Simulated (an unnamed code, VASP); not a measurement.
## Two plane-wave programs on AlPt

Contents of run.py:

```python
from ase.calculators.vasp import Vasp
from ase.dft.dos import DOS
from ase.spacegroup import crystal

atoms = crystal(
    ['Pt', 'Al'],
    basis=[[0.5, 0.5, 0.5], [0.0, 0.0, 0.0]],
    spacegroup=221,
    setting=1,
    cellpar=[3.091546, 3.091546, 3.091546, 90.0, 90.0, 90.0],
    primitive_cell=True,
)
calc = Vasp(
    directory='calc',
    xc='lda',
    pp='LDA',
    setups='recommended',
    prec='Accurate',
    encut=520,
    ediff=1e-07,
    ismear=0,
    sigma=0.05,
    lreal=False,
    lasph=True,
    nelm=100,
    algo='Normal',
    isif=2,
    lwave=False,
    lcharg=False,
    lmaxmix=4,
    lorbit=10,
    kpts=[9, 9, 9],
    gamma=True,
    nbands=14,
)
atoms.calc = calc

print('energy (eV):', atoms.get_potential_energy())
print('free energy (eV):', atoms.get_potential_energy(force_consistent=True))
print('forces (eV/A):')
print(atoms.get_forces())
print('stress (eV/A^3, Voigt):', atoms.get_stress())
print('Fermi level (eV):', calc.get_fermi_level())
dos = DOS(calc, width=0.1, window=(-10, 10), npts=201)
print('E - E_F (eV), DOS (1/eV)')
for e, g in zip(dos.get_energies(), dos.get_dos()):
    print(f'{e:8.3f} {g:10.4f}')
```

Contents of input.yaml:

```yaml
crystal:
  lattice:
    - [3.091546, 0.0, 0.0]
    - [0.0, 3.091546, 0.0]
    - [0.0, 0.0, 3.091546]
  atoms:
    - { symbol: Pt, position: [0.5, 0.5, 0.5] }
    - { symbol: Al, position: [0.0, 0.0, 0.0] }
hamiltonian:
  xc: lda
  pseudopotentials: { kind: paw }
kpoints:
  mp_grid: { grid: [9, 9, 9] }
scf:
  occupations: { method: gaussian, width: 0.05 }
  n_extra_bands: 6
output:
  forces: true
  stress: true
  eigenvalues: true
  dos: { projected: false, de: 0.05, nscf_kmesh: { grid: [14, 14, 14] } }
  write_density: true
  write_potential: true
  elf: true
  volumetric_format: npy
```

Measurements of this composition are mostly on another form, of space group No. 198.

Alike in both runs: task density of states; functional LDA; k mesh 9 × 9 × 9; occupations gaussian, width 0.05 eV; no spin polarisation.

|  | VASP | unnamed code |
| --- | --- | --- |
| version | VASP 6.6.1 | unnamed code |
| potentials or method | VASP PAW LDA potentials, release 64 (Pt, Al) | unnamed-code PAW |
| plane-wave cutoff (eV) | 520 | 420 |
| valence electrons in the cell | 13 | 21 |

VASP gave:

```
gap on the k mesh at the Fermi level (eV) : none
pressure (GPa)                            : -9.3
```

Problem. Estimate the unnamed code's values.

Solution. gap on the k mesh at the Fermi level (eV): none; pressure (GPa): -9.8.

A gap of «none» marks a metal or a gap that the smearing closes. The two sets of potentials don't hold the same shells in valence.

Caveats: the PAW data sets come from PBE, with cores solved anew for the run's functional, which leaves a small shift of forces and pressure (unnamed code); the density of states is complete only up to the lowest level of the last band computed (unnamed code). The runs have no spin-orbit coupling, so splittings on Pt are missing.

How long it took:

|  | VASP | unnamed code |
| --- | --- | --- |
| wall time | not given | 1 s |
| run on | 1 core | 2 threads |
| processor | Intel Xeon 6975P-C (Granite Rapids) | Intel Xeon 6975P-C (Granite Rapids) |
| launch command | `python run.py` | `dft run input.yaml --threads 2 --pin off --max-ram 5632MiB --backend cpu --events-out ev --progress --plain --runs-dir out` |

Each time is that of a single run on a shared host, so it is rough. A time includes anything else that the run computed. The unnamed code was a development build.
